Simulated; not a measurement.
The system is SrFeO3.

```
Sr Fe O
1.0
     3.82881    0.00000    0.00000
     0.00000    3.82881    0.00000
     0.00000    0.00000    3.82881
Sr Fe O
1 1 3
Cartesian
  0.0000 0.0000 0.0000
  1.9144 1.9144 1.9144
  1.9144 1.9144 0.0000
  1.9144 0.0000 1.9144
  0.0000 1.9144 1.9144
```

The cell is a database's computed one.

A run of the program on this cell left the log below. Logs are shortened: lines on timing, memory, paths and dates and some standing lists are left out, and cuts for length are marked.

```text
Warning: RAYON_NUM_THREADS=2 ignored (pool sized by the plan → 2); use --threads N
Engine: dft, x86_64-unknown-linux-gnu
Pseudopotentials: kind: paw
Pseudopotential: Sr, paw, valence charge 10, recommended cutoff 500 eV (meta_gga), Sr.paw
Pseudopotential: Fe, paw, valence charge 16, recommended cutoff 500 eV (meta_gga), Fe.paw
Pseudopotential: O, paw, valence charge 6, recommended cutoff 500 eV (meta_gga), O.paw
Functional definition: r2SCAN
  parameter k0 = 0.174
  parameter k1 = 0.065
  parameter a1 = 4.9479
  exchange = r2scan_x(k0 = k0, k1 = k1, a1 = a1)
  correlation = r2scan_c
Crystal: 5 atoms, lattice volume = 56.130 Å³
Basis set: ecut = 500 eV, 1365 PW (Γ), exchange–correlation on 120×120×120 points (64 copies of the dense FFT grid, shifted against one another)
Bands: 29, of which v1, the nominal top of the filled ones, is band 22 counted from 1 (21 counted from 0)
Symmetry: 48 space group operations
Space group: Pm-3m (ITA 221), of the structure as read, at distance tolerance 3.8e-5 Å
Magnetic group: BNS 221.92 (UNI 1594), of the structure as read, at distance tolerance 3.8e-5 Å
k-points: 20 of 343
Non-local potential: Sr, projectors of the file, l = 0: 3, l = 1: 2, l = 2: 2
Non-local potential: Fe, projectors of the file, l = 0: 3, l = 1: 2, l = 2: 3, l = 3: 1
Non-local potential: O, projectors of the file, l = 0: 2, l = 1: 2, l = 2: 1
PAW form: soft (Blöchl's): semilocal exchange-correlation on the pseudo side does not see the compensation charge
PAW frozen core: Sr, regenerated for the run's functional (the file was generated under x = pbe(κ = 0.804, μ = 0.2195149727645171), c = pbe(β = 0.06672455060314922))
PAW frozen core: Fe, regenerated for the run's functional (the file was generated under x = pbe(κ = 0.804, μ = 0.2195149727645171), c = pbe(β = 0.06672455060314922))
[... 101 lines left out ...]
  E_hartree    = 1671.933801
  E_xc         = -498.209346
  E_vxc        = -663.508231  (∫ρ·V_xc dr)
  E_paw        = -4568.540588  (= ΣΔE_a)
  E_vpaw       = -462.358194  (= ΣTr[D̂ρ^β])
  E_aug_tail   = 0.003951  (compensation charges beyond the density's cutoff)
  E_vtau       = 41.309749  (kinetic-family band-sum trace: ∫τ·v_τ [+ j·A + Jᵃ·Aᵃ] dr)
  E_ewald      = -3694.545817
  E_core_change = -0.531334  (= ΣΔE_core)
  E_smearing   = -0.004611  (= −TS)
  E_closure    = -0.000000  (closes the sum)
  Σ components = -9750.389127   (vs F -9750.389127, Δ=0.00e0)
--- Forces (eV/Å), atoms counted from 1 ---
  atom   1  Sr     0.00000000    -0.00000000    -0.00000000
  atom   2  Fe     0.00000000    -0.00000000     0.00000000
  atom   3  O      0.00000000     0.00000000     0.00000000
  atom   4  O     -0.00000000     0.00000000     0.00000000
  atom   5  O      0.00000000     0.00000000    -0.00000000
  max |Σ_I F_I| component: 4.68e-29 eV/Å
--- Stress (GPa, compression-positive) ---
       -0.000119       0.000000       0.000000
        0.000000      -0.000119      -0.000000
        0.000000      -0.000000      -0.000119
  P = ⅓ Tr σ = -0.0001 GPa (-0.001 kbar)
--- Band table (eV; the first three rows and the last of 40) ---
  k-point 0 ↑: bands = ["-84.0092", "-48.6096", "-48.6096", "-48.6096", "-23.2048", "-9.0862", "-7.6184", "-7.6184", "-4.6068", "-4.6068", "-4.6068", "5.8847", "5.8847", "5.8847", "6.0607", "6.0607", "6.0607", "7.6189", "7.6189", "8.6335", "8.6335", "8.6335", "9.4930", "9.4930", "9.4930", "16.4545", "16.4545", "17.7260", "19.1875"]
  k-point 1 ↑: bands = ["-84.0092", "-48.6100", "-48.6096", "-48.6096", "-23.1985", "-9.0687", "-7.6793", "-7.6108", "-4.5929", "-4.5929", "-4.4992", "5.3510", "5.6636", "5.6636", "5.8879", "6.1727", "6.1727", "7.6194", "7.8087", "8.4693", "8.6857", "8.6857", "9.4687", "9.4687", "9.7399", "16.8117", "16.8149", "18.2081", "19.2254"]
  k-point 2 ↑: bands = ["-84.0092", "-48.6107", "-48.6095", "-48.6095", "-23.1845", "-9.0535", "-7.7640", "-7.5936", "-4.5615", "-4.5615", "-4.2823", "4.3302", "5.3943", "5.3943", "5.8952", "6.1853", "6.1853", "7.6213", "7.6306", "8.1335", "8.8201", "8.8201", "9.4200", "9.4200", "10.3550", "17.6318", "17.7234", "19.3150", "19.4648"]
  k-point 19 ↓: bands = ["-78.7415", "-43.4062", "-43.4062", "-43.4062", "-23.1178", "-7.6068", "-7.4589", "-7.4589", "-4.8557", "-4.8557", "-4.7625", "3.8690", "5.4669", "5.4669", "6.3682", "6.4858", "6.4858", "10.2324", "10.2324", "10.3290", "12.6975", "12.7118", "12.7118", "15.6303", "15.6303", "18.4891", "18.5472", "18.5472", "20.9688"]
--- Relaxed structure (3 steps of the walk, 3 accepted, 1 SCFs on fresh bases) ---
  F+E_penalty+E_count = -9750.38912720 eV   max|allowed force component| = 3.271e-29 eV/Å   (the final SCF, on the basis selected at the relaxed cell)
  cell:  # Å, volume = 56.0596 Å³
    - [3.827219966959311, -3.209883240645393e-35, -1.6049416203226965e-35]
    - [-1.6049416203226965e-35, 3.827219966959311, 2.7083389842945504e-34]
    - [-1.6049416203226965e-35, 2.7083389842945504e-34, 3.827219966959311]
  atoms:
    - { symbol: Sr, position: [-6.444809995720527e-36, 2.777031950073771e-36, -1.5719048774258554e-37] }
    - { symbol: Fe, position: [0.49999999999999994, 0.49999999999999994, 0.49999999999999994] }
    - { symbol: O, position: [0.49999999999999994, 0.49999999999999994, 3.667778047123665e-37] }
    - { symbol: O, position: [0.49999999999999994, -8.907460970956516e-37, 0.49999999999999994] }
    - { symbol: O, position: [1.6609794870619936e-35, 0.49999999999999994, 0.49999999999999994] }
```

Write the input and the command behind it.

Relaxation of cell and atoms with r2SCAN, collinear spin, ferromagnetic start. The files as run (others can give the same):

input.yaml
```yaml
crystal:
  lattice:
    - [3.8288137933, 0.0, 0.0]
    - [0.0, 3.8288137933, 0.0]
    - [0.0, 0.0, 3.8288137933]
  atoms:
    - { symbol: Sr, position: [0.0, 0.0, 0.0] }
    - { symbol: Fe, position: [0.5, 0.5, 0.5], spin: 3.0 }
    - { symbol: O, position: [0.5, 0.5, 0.0] }
    - { symbol: O, position: [0.5, 0.0, 0.5] }
    - { symbol: O, position: [0.0, 0.5, 0.5] }
hamiltonian:
  xc: r2scan
  pseudopotentials: { kind: paw }
magnetization:
  spin_polarized: true
kpoints:
  mp_grid: { grid: [7, 7, 7] }
scf:
  occupations: { method: fermi_dirac, width: 0.05 }
output:
  forces: true
  stress: true
  eigenvalues: true
relax:
  f_tol: 0.01
  max_steps: 40
  cell: { stress_tol: 0.05 }
```

Potentials or basis: built-in PAW.
Run with:
```console
$ dft run input.yaml --threads 2 --pin off --max-ram 5632MiB --backend cpu --events-out ev --progress --plain --runs-dir out
```

Caveat: the magnetic or orbital state may not be the lowest; the plane-wave basis is chosen anew once the cell has moved, so the energies of steps on either side of that aren't comparable; a cell with one magnetic atom can't hold antiferromagnetic order, which such compounds often take; semilocal functionals often make such compounds metallic where correlation or magnetic order opens a gap, which also shifts bond lengths; the PAW data sets come from PBE, with cores solved anew for the run's functional, which leaves a small shift of forces and pressure.
